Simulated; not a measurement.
# Deforming TiPbO3

```
CELL_PARAMETERS angstrom
3.89920 0.00000 0.00000
0.00000 3.89920 0.00000
0.00000 0.00000 4.14990
ATOMIC_POSITIONS crystal
Ti 0.50000 0.50000 0.53820
Pb 0.00000 0.00000 0.00000
O 0.50000 0.50000 0.11300
O 0.50000 0.00000 0.61500
O 0.00000 0.50000 0.61500
```

Atom numbers follow the list: Ti1, Pb2, O3, O4, O5.

The geometry is COD entry 2107521, unchecked; take it as a test cell.

Spin–orbit coupling is left out, though it moves levels of the heavy atoms by tenths of an eV or more.

The calculation used DFT, PBE, all-electron LAPW, scalar-relativistic.

The runs use a Γ-centred 9×9×8 k mesh, Fermi–Dirac smearing of 0.03 eV, basis error target 0.5 meV/atom, no spin polarisation.

The unchanged cell is at 5.24 GPa.

x, y and z are the Cartesian axes of the cell as listed; fractional coordinates follow a strain, and an engineering shear is twice the off-diagonal strain component.

(1) One change gave: energy change +10 meV/atom; stress change (xx, yy, zz, yz, xz, xy) 0.22, 0.22, 0.20, -2.57, -2.57, -3.00 GPa, compression positive; change of the force on Pb2 (-0.100, -0.100, 0.018) eV/Å; gap on the k mesh 1.87 → 1.82 eV. Which change was it?
A. equal xy, yz and zx engineering shear strains of +1 %
B. equal xy, yz and zx engineering shear strains of -2 %
C. equal xy, yz and zx engineering shear strains of -1 %
D. equal xy, yz and zx engineering shear strains of +2 %
E. equal xy, yz and zx engineering shear strains of -3 %
F. equal xy, yz and zx engineering shear strains of +3 %

Answers

(1) F. For equal xy, yz and zx engineering shear strains of -2 %: energy change +4 meV/atom; stress change (xx, yy, zz, yz, xz, xy) 0.10, 0.10, 0.09, 1.74, 1.74, 2.03 GPa, compression positive; change of the force on Pb2 (0.067, 0.067, 0.008) eV/Å; gap on the k mesh 1.87 → 1.85 eV. For equal xy, yz and zx engineering shear strains of +1 %: energy change +1 meV/atom; stress change (xx, yy, zz, yz, xz, xy) 0.02, 0.02, 0.02, -0.86, -0.86, -1.01 GPa, compression positive; change of the force on Pb2 (-0.033, -0.033, 0.002) eV/Å; gap on the k mesh 1.87 → 1.86 eV. For equal xy, yz and zx engineering shear strains of -3 %: energy change +10 meV/atom; stress change (xx, yy, zz, yz, xz, xy) 0.23, 0.23, 0.20, 2.61, 2.61, 3.05 GPa, compression positive; change of the force on Pb2 (0.100, 0.100, 0.019) eV/Å; gap on the k mesh 1.87 → 1.82 eV. For equal xy, yz and zx engineering shear strains of -1 %: energy change +1 meV/atom; stress change (xx, yy, zz, yz, xz, xy) 0.03, 0.03, 0.02, 0.87, 0.87, 1.01 GPa, compression positive; change of the force on Pb2 (0.033, 0.033, 0.002) eV/Å; gap on the k mesh 1.87 → 1.86 eV. For equal xy, yz and zx engineering shear strains of +2 %: energy change +4 meV/atom; stress change (xx, yy, zz, yz, xz, xy) 0.10, 0.10, 0.09, -1.72, -1.72, -2.01 GPa, compression positive; change of the force on Pb2 (-0.067, -0.067, 0.008) eV/Å; gap on the k mesh 1.87 → 1.85 eV.

Run times: 7 timed runs behind this (inputs of 5 atoms) took 4.2 to 11 min of wall time each (median 6.1 min), on 2 threads of Arm Neoverse V1 or Intel Xeon 6975P-C (Granite Rapids). Launch command: `dft run input.yaml --threads 2 --pin off --max-ram 8192MiB --backend cpu --events-out ev --progress --plain --runs-dir out`. The hosts were shared with other jobs. The program was a development build.
